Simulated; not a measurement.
## Al6Ru (Cmcm): electronic heat capacity and spin susceptibility from the density of states

Level of theory: DFT PBE, scalar-relativistic, plane waves, PAW.

Cutoff 420 eV; k points 8×8×4 on the computed 14-atom cell (Γ-centred); Gaussian smearing, width 0.10 eV; no spin polarisation.

Relaxed cell: Cmcm, a = 7.495 Å, b = 6.580 Å, c = 9.019 Å, α = 90.00°, β = 90.00°, γ = 90.00°, 14 atoms in the primitive cell. Whether it is the stable form of this composition wasn't checked.

The density of states at the Fermi level is 3.462 states/eV in the cell of 14 atoms (2 formula units; both spins, tetrahedra on a 12×12×6 mesh).

**Question.** What Sommerfeld coefficient and Pauli susceptibility does this give?

**Answer.** Per formula unit N(E_F) = 1.731 states/eV. γ = (π²/3) k_B² N(E_F) N_A = 2.357 mJ/(mol K²) per state/eV, so γ = 4.1 mJ/(mol K²), a mole of formula units. χ_P = μ_B² N(E_F) N_A = 3.23×10⁻⁵ emu/mol per state/eV gives 5.6×10⁻⁵ emu/mol. This is the bare band result: a measured γ of the same phase is as a rule larger by a factor 1 + λ from phonons and spin fluctuations, the spin part of χ is larger by the Stoner factor, and a measured χ also holds orbital and core terms. N(E_F) at one energy is sensitive to the mesh where the density of states has sharp peaks.

Cost: 1 run of about 6.5 core-minutes, on Intel Xeon Processor @ 2.50GHz (Skylake/Cascade Lake) (shared hosts).